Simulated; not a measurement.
The calculation used DFT PBE, scalar-relativistic, plane waves, PAW. All cells share a 420 eV cutoff and Γ-centred k meshes spaced about 0.3 Å⁻¹ or finer (0.25 for metals, 2π included). No spin polarisation in the final relaxations.

Temperature and zero-point effects are left out. All come from trial cells, and lower structures may exist.

**Question.** Order these relaxed structures of InP by energy, lowest first, with the energy over the lowest of them.
A.

```cif
data_structure
_symmetry_space_group_name_H-M 'P6_3/mmc'
_symmetry_Int_Tables_number 194
_cell_length_a 3.8839
_cell_length_b 3.8839
_cell_length_c 6.6156
_cell_angle_alpha 90.000
_cell_angle_beta 90.000
_cell_angle_gamma 120.000
_cell_volume 86.43
loop_
_atom_site_label
_atom_site_type_symbol
_atom_site_symmetry_multiplicity
_atom_site_Wyckoff_symbol
_atom_site_fract_x
_atom_site_fract_y
_atom_site_fract_z
_atom_site_occupancy
In1 In 2 a 0.00000 0.00000 0.00000 1
P1 P 2 d 0.33333 0.66667 0.75000 1
```

B.

```cif
data_structure
_symmetry_space_group_name_H-M 'Fm-3m'
_symmetry_Int_Tables_number 225
_cell_length_a 5.5403
_cell_length_b 5.5403
_cell_length_c 5.5403
_cell_angle_alpha 90.000
_cell_angle_beta 90.000
_cell_angle_gamma 90.000
_cell_volume 170.06
loop_
_atom_site_label
_atom_site_type_symbol
_atom_site_symmetry_multiplicity
_atom_site_Wyckoff_symbol
_atom_site_fract_x
_atom_site_fract_y
_atom_site_fract_z
_atom_site_occupancy
In1 In 4 a 0.00000 0.00000 0.00000 1
P1 P 4 b 0.50000 0.00000 0.00000 1
```

C.

```cif
data_structure
_symmetry_space_group_name_H-M 'P2'
_symmetry_Int_Tables_number 3
_cell_length_a 3.2146
_cell_length_b 6.3344
_cell_length_c 5.5227
_cell_angle_alpha 90.000
_cell_angle_beta 106.518
_cell_angle_gamma 90.000
_cell_volume 107.81
loop_
_atom_site_label
_atom_site_type_symbol
_atom_site_symmetry_multiplicity
_atom_site_Wyckoff_symbol
_atom_site_fract_x
_atom_site_fract_y
_atom_site_fract_z
_atom_site_occupancy
In1 In 1 b 0.00000 0.43422 0.50000 1
In2 In 1 a 0.00000 0.68711 0.00000 1
P1 P 2 e 0.81813 0.01528 0.64009 1
```

D.

```cif
data_structure
_symmetry_space_group_name_H-M 'P6_3/mmc'
_symmetry_Int_Tables_number 194
_cell_length_a 3.9881
_cell_length_b 3.9881
_cell_length_c 6.4054
_cell_angle_alpha 90.000
_cell_angle_beta 90.000
_cell_angle_gamma 120.000
_cell_volume 88.23
loop_
_atom_site_label
_atom_site_type_symbol
_atom_site_symmetry_multiplicity
_atom_site_Wyckoff_symbol
_atom_site_fract_x
_atom_site_fract_y
_atom_site_fract_z
_atom_site_occupancy
In1 In 2 c 0.33333 0.66667 0.25000 1
P1 P 2 a 0.00000 0.00000 0.00000 1
```

**Answer.** B (0 meV/atom), A (57 meV/atom), C (69 meV/atom), D (101 meV/atom). Forms: B rock salt type, Fm-3m; A nickel arsenide type, P6_3/mmc; C P2; D anti-nickel arsenide type, P6_3/mmc. Counting P atoms around In (those within 1.25 times the shortest such distance or 1.15 times the sum of covalent radii): B has In 6; A has In 6; C has In 2; D has In 6. C holds P–P chains (shortest 2.19 Å) (bonds between like non-metal atoms; other contacts aren't counted).

For metals, differences of a few meV/atom aren't resolved. Cells relaxed within their symmetry can be saddle points; a later kick test found a lower structure for InP P2. The Fm-3m cell has the structure into which a cell as deposited in COD relaxes. Some candidate types were left out of the draw beforehand, so a known form may be missing.

Cost: 9 of the runs behind this (PBE cell relaxation; inputs of 2 to 4 atoms) needed 8.1 s to 6.4 min of wall time each (median 35 s), on one thread of Arm Neoverse V1. Launch command: `dft run input.yaml --threads 1 --pin off --max-ram 2560MiB --backend cpu --events-out ev --progress --plain --runs-dir out`. The hosts were shared with other jobs. The program was a development build.
